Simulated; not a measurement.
# VS (P6_3/mmc): zero-pressure volume and bulk modulus with PBEsol

The task here is to estimate one member of a computed series from the others.

Program: an electronic-structure code. Level of theory: DFT PBEsol, scalar-relativistic, plane waves, PAW. These are calculated values, not measurements.

2 further runs of the same task are left out: 2 set aside as unsound or not needed. Runs told in other sessions of the task aren't counted.

### The system as given

It takes space group P6_3/mmc (No. 194, hexagonal). The conventional cell has a = 3.230 Å, b = 3.230 Å, c = 6.185 Å, α = 90.00°, β = 90.00°, γ = 120.00°. V (site symmetry -3m) is surrounded by 6 S at 2.42 Å. S (site symmetry -6m2) has 6 V at 2.42 Å in its first shell of neighbours.

Coordinates:

```
V S
1.0
     3.23007    0.00000    0.00000
    -1.61503    2.79732    0.00000
     0.00000    0.00000    6.18547
V S
2 2
Direct
  0.00000 0.00000 0.00000
  0.00000 0.00000 0.50000
  0.33333 0.66667 0.25000
  0.66667 0.33333 0.75000
```

At PBE, an earlier run found -7.18 GPa for this cell of 13.972 Å³/atom (8×8×4 mesh), metallic, no moment left. The cell is stretched at this level.

Set-up of the first run:

input.yaml reads:

```yaml
crystal:
  lattice:
    - [3.2300654828, -1.0e-10, 0.0]
    - [-1.6150327413, 2.797318764, 0.0]
    - [0.0, 0.0, 6.1854749679]
  atoms:
    - { symbol: V, position: [0.0, 0.0, 0.0], spin: 0.05 }
    - { symbol: V, position: [0.0, 0.0, 0.5], spin: 0.05 }
    - { symbol: S, position: [0.3333333333, 0.6666666667, 0.25] }
    - { symbol: S, position: [0.6666666667, 0.3333333333, 0.75] }
basis:
  ecutwfc: 420
  ecutrho_ratio: 4
kpoints:
  mp_grid: { grid: [8, 8, 4] }
hamiltonian:
  xc: pbesol
scf:
  occupations: { method: gaussian, width: 0.05 }
output:
  forces: true
  stress: true
  eigenvalues: true
  populations: true
magnetization:
  spin_polarized: true
relax:
  f_tol: 0.02
  max_steps: 40
  cell: { stress_tol: 0.2, fix: [volume] }
checkpoint:
  read: start.run
  write: ck
  compress: false
  write_wavefunctions: false
  write_every: 100000
```

start.run holds the state of a PBE run on this cell.

Launch:

```bash
$ dft run input.yaml --threads 4 --pin off --max-ram 8192MiB --backend cpu --events-out ev --progress --plain --runs-dir out
```

Among the steps run: At the given cell; Stepping to 12.706 Å³/atom; Stepping to 12.755 Å³/atom; Volume × 0.98 of the new zero; Volume × 1.02 of the new zero; Volume × 0.96 of the new zero; Volume × 1.04 of the new zero.

One of the session's tables, all rows but one given; the rest of the session is left out.

It belongs to the step «Energy and pressure against volume». 

```
volume (Å³/atom)  energy (meV/atom)  pressure (GPa)
          12.244              12.53            8.19
          12.499                  ?               ?
          12.755               0.00           -0.03
          13.010               2.85           -3.48
          13.265              10.94           -6.58
```

Estimate the missing values for volume (Å³/atom) = 12.499.

Worked estimate for «energy (meV/atom)». A straight line through the neighbours (12.244, 12.53) and (12.755, 0.00) gives 12.53 + (0.00 − 12.53) × (12.499 − 12.244) / (12.755 − 12.244) = 6.28; a parabola fitted to 3 rows on both sides gives 3.24.

The run gave: energy (meV/atom): 3.00; pressure (GPa): 3.87. In «energy (meV/atom)» the line misses by +3.28 and the parabola by +0.24.

To keep in mind: Warnings in the runs' records: seeded moment not kept.

Wall times with 4 atoms in the input, where recorded: PBEsol fixed-volume relaxation (7 runs), 3.2 to 6.7 s each; PBE fixed-volume relaxation, 6.9 s. They ran on 4 threads of Arm Neoverse V1. This isn't a like-for-like benchmark. The hosts were shared, and the program was a development build.
